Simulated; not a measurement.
Band structure of ZnPt$_{3}$

```yaml
crystal:
  lattice:
    - [3.89855, 0.00000, 0.00000]
    - [0.00000, 3.89855, 0.00000]
    - [0.00000, 0.00000, 3.89855]
  atoms:
    - { symbol: Zn, position: [0.00000, 0.00000, 0.00000] }
    - { symbol: Pt, position: [0.50000, 0.50000, 0.00000] }
    - { symbol: Pt, position: [0.50000, 0.00000, 0.50000] }
    - { symbol: Pt, position: [0.00000, 0.50000, 0.50000] }
```

Atoms are numbered in the order listed.

Structure from Materials Project entry mp-30856 (possibly hypothetical), not relaxed further.

Spin–orbit coupling is left out, though it moves levels of the heavy atoms by tenths of an eV or more.

All numbers below come from DFT, r2SCAN, all-electron LAPW, scalar-relativistic.

The runs use a Γ-centred 9×9×9 k mesh, Fermi–Dirac smearing of 0.03 eV, basis error target 0.5 meV/atom, no spin polarisation.

Points in fractions of the reciprocal vectors of this cell: Γ (0, 0, 0), X (0, 0.5, 0), M (0.5, 0.5, 0), R (0.5, 0.5, 0.5). The path joins them by straight lines in the order Γ–X–M–Γ–R–X–R–M; legs that retrace an earlier one aren't tabulated. Energies are in eV from the Fermi level.

(1) Is there a gap?

(2) List the levels between -14 and 8 eV at the symmetry points.

## Answers

(1) none: bands cross the Fermi level, a metal.

(2) 
Γ: -10.39, -7.69 (×2), -7.47 (×3), -7.29, -5.39 (×3), -4.74 (×2), -1.95 (×3), -0.82 (×2), 0.26, 0.81 (×3), 1.33 (×3), 7.39
X: -7.75, -7.70, -7.24, -7.21, -7.03 (×2), -6.46, -5.86, -5.45, -4.75 (×2), -3.45, -3.38 (×2), -3.00, -2.50, -2.42, -2.01 (×2), -1.83, -0.71, 0.82, 5.54, 7.35 (×2), 7.40 (×2)
M: -7.32, -7.05, -7.04 (×2), -6.85, -6.08 (×2), -6.01, -4.95, -4.63, -4.57, -4.35 (×2), -3.23 (×2), -2.52 (×2), -2.48, -1.57, -1.45, -1.44, 0.14, 2.11 (×2)
R: -7.78 (×3), -7.54, -6.94 (×2), -5.77 (×3), -3.85 (×3), -2.12 (×3), -1.39 (×2), -1.02 (×3), -0.08, 0.32 (×3), 4.74, 5.33 (×3)

Timing: the run behind this (4 atoms in its input) took 2.6 min (wall time) on one thread of Arm Neoverse V2, with a peak memory of 0.94 GiB. Command: `dft run input.yaml --threads 1 --pin off --max-ram 4096MiB --backend cpu --events-out ev --progress --plain --runs-dir out`. The host was shared, and the program was a development build.
